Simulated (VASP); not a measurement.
The system is ZrAl2.

```xyz
12
Lattice="5.2756 0.0000 0.0000 -2.6378 4.5688 0.0000 0.0000 0.0000 8.7387" Properties=species:S:1:pos:R:3 pbc="T T T"
Zr    0.0000    3.0459    3.8006
Zr    2.6378    1.5229    8.1699
Zr    2.6378    1.5229    4.9381
Zr    0.0000    3.0459    0.5688
Al    0.0000    1.5594    6.5540
Al    3.9251    0.7797    2.1847
Al    1.3505    0.7797    2.1847
Al    1.2873    3.7891    6.5540
Al    0.0000    0.0000    0.0000
Al    0.0000    0.0000    4.3693
Al    2.6378    3.0094    2.1847
Al   -1.2873    3.7891    6.5540
```

The cell comes from a database or a generator and needn't be the stable form of this composition.

* Program: VASP 6.6.1
* Task: relaxation of cell and atoms
* Functional: LDA
* Potentials or basis: VASP PAW LDA potentials, release 64 (Zr_sv, Al)
* Cutoff: 600 eV
* k mesh: 9 × 9 × 4
* Occupations: methfessel-paxton, width 0.1 eV
* Spin: no spin polarisation

At the start: pressure -4.2 GPa; volume 17.55 Å³/atom.

**Question.** How do energy, volume and symmetry change on relaxing?

**Answer.** Over 7 steps the energy falls by 8.3 meV/atom and the volume is 16.94 Å³/atom (-3.5 %); space group P6_3/mmc (No. 194, to 0.05 Å).

The path:
```
step  energy change (eV)  largest force (eV/Å)  pressure (GPa)  volume (Å³)
   1              0.0000                0.0312           -4.18       210.63
   2             -0.0198                0.0439            4.19       196.97
   3             -0.0997                0.0298           -0.02       203.27
   4             -0.0997                0.0299            0.07       203.12
   5             -0.0998                0.0138           -0.06       203.33
   6             -0.0998                0.0143           -0.06       203.32
   7             -0.0998                0.0023           -0.01       203.23
```

Final structure:
```
CELL_PARAMETERS angstrom
5.21173 0.00000 0.00000
-2.60586 4.51349 0.00000
0.00000 0.00000 8.63959
ATOMIC_POSITIONS crystal
Zr 0.33333 0.66667 0.43527
Zr 0.66667 0.33333 0.93527
Zr 0.66667 0.33333 0.56473
Zr 0.33333 0.66667 0.06473
Al 0.17071 0.34142 0.75000
Al 0.82929 0.17071 0.25000
Al 0.34142 0.17071 0.25000
Al 0.65858 0.82929 0.75000
Al 0.00000 0.00000 0.00000
Al 0.00000 0.00000 0.50000
Al 0.82929 0.65858 0.25000
Al 0.17071 0.82929 0.75000
```

The LDA cell relaxation behind this (12 atoms in its input) took 15 min on 4 MPI ranks of Intel Xeon Platinum 8375C (Ice Lake). Command: `mpirun -np 4 vasp_std > vasp.out`. The host was shared, so the time is rough.
